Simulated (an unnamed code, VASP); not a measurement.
This is a calculation of NiH2O2 for VASP 6.6.1.

Contents of INCAR:

```
  ALGO = Normal
  EDIFF = 1E-7
  ENCUT = 520
  GGA = PS
  ISIF = 2
  ISMEAR = -1
  ISPIN = 2
  KPAR = 2
  LASPH = True
  LCHARG = False
  LMAXMIX = 4
  LORBIT = 11
  LREAL = False
  LWAVE = False
  MAGMOM = 1 0 0 0 0
  NBANDS = 24
  NELM = 150
  PREC = Accurate
  SIGMA = 0.05
```

File KPOINTS:

```
k-points
0
Gamma
  10 10 6
```

File POSCAR:

```
NiH2O2
1.0
    3.1058141328      0.0000000000      0.0000000000
   -1.5529070664      2.6897139385      0.0000000000
    0.0000000000      0.0000000000      4.5750863169
Ni O H
1 2 2
Direct
    0.0000000000      0.0000000000      0.0000000000
    0.6666666667      0.3333333333      0.7847000000
    0.3333333333      0.6666666667      0.2153000000
    0.6666666667      0.3333333333      0.5463000000
    0.3333333333      0.6666666667      0.4537000000
```

Potentials or basis: VASP PAW PBE potentials, release 64 (Ni, O, H).

Launch:

```sh
$ cat potpaw_PBE.64/Ni/POTCAR potpaw_PBE.64/O/POTCAR potpaw_PBE.64/H/POTCAR > POTCAR
$ mpirun -np 2 vasp_std > vasp.out
```

Problem. Set up the same calculation for the unnamed code. Potentials there: unnamed-code PAW.

Solution. As run (the cutoff follows the program's own potentials):

input.yaml

```yaml
crystal:
  lattice:
    - [3.1058141328, 0.0, 0.0]
    - [-1.5529070664, 2.6897139385, 0.0]
    - [0.0, 0.0, 4.5750863169]
  atoms:
    - { symbol: Ni, position: [0.0, 0.0, 0.0], spin: 1.0 }
    - { symbol: O, position: [0.6666666667, 0.3333333333, 0.7847] }
    - { symbol: O, position: [0.3333333333, 0.6666666667, 0.2153] }
    - { symbol: H, position: [0.6666666667, 0.3333333333, 0.5463] }
    - { symbol: H, position: [0.3333333333, 0.6666666667, 0.4537] }
hamiltonian:
  xc: pbesol
  pseudopotentials: { kind: paw }
magnetization:
  spin_polarized: true
kpoints:
  mp_grid: { grid: [10, 10, 6] }
scf:
  occupations: { method: fermi_dirac, width: 0.05 }
output:
  forces: true
  stress: true
  eigenvalues: true
```

Potentials or basis: unnamed-code PAW.

Run with:

```console
$ dft run input.yaml --threads 1 --pin off --max-ram 3584MiB --backend cpu --events-out ev --progress --plain --runs-dir out
```

Both were run:

|  | VASP | unnamed code | unnamed code less VASP |
| --- | --- | --- | --- |
| gap on the k mesh at the Fermi level (eV) | 0.70 | 0.73 | +0.034 |
| least direct gap on the mesh (eV) | 1.11 | 1.14 | +0.035 |
| pressure (GPa) | -10.5 | -10.5 | -0.04 |
| largest component of the traceless stress (GPa) | 21.06 | 21.65 | +0.598 |
| rms of the force components (eV/Å) | 1.678 | 1.718 | +0.0397 |
| net moment per atom (μB) | 0.40 | 0.40 | 0.000 |
| size of the moment on the site where the two differ most (μB) | 0.17 | 0.10 | -0.073 |

Site moments also hang on the region over which each program counts them. Atom by atom the forces differ by 0.041 eV/Å (rms over components). The two sets of potentials don't hold the same shells in valence.

Caveats: a cell with one magnetic atom can't hold antiferromagnetic order, which such compounds often take; the PAW data sets were made with another functional, which shifts forces and pressure a little (VASP); the pressure holds a Pulay correction of +0.8 GPa for the finite cutoff (unnamed code); the PAW data sets come from PBE, with cores solved anew for the run's functional, which leaves a small shift of forces and pressure (unnamed code); forces of over 1 eV/Å show positions far from the minimum, so gaps and moduli don't describe the material at rest (unnamed code). A k mesh can miss the band edges.

How long it took:

|  | VASP | unnamed code |
| --- | --- | --- |
| wall time | not given | 9.8 s |
| run on | 2 cores (one MPI rank each) | 1 thread |
| processor | AMD EPYC 9R45 (Zen 5) | Intel Xeon at 2.3 GHz |
| launch command | `mpirun -np 2 vasp_std > vasp.out` | `dft run input.yaml --threads 1 --pin off --max-ram 3584MiB --backend cpu --events-out ev --progress --plain --runs-dir out` |

Each time is that of a single run on a shared host, so it is rough. A time includes anything else that the run computed. The unnamed code was a development build. These times show the scale of the cost.
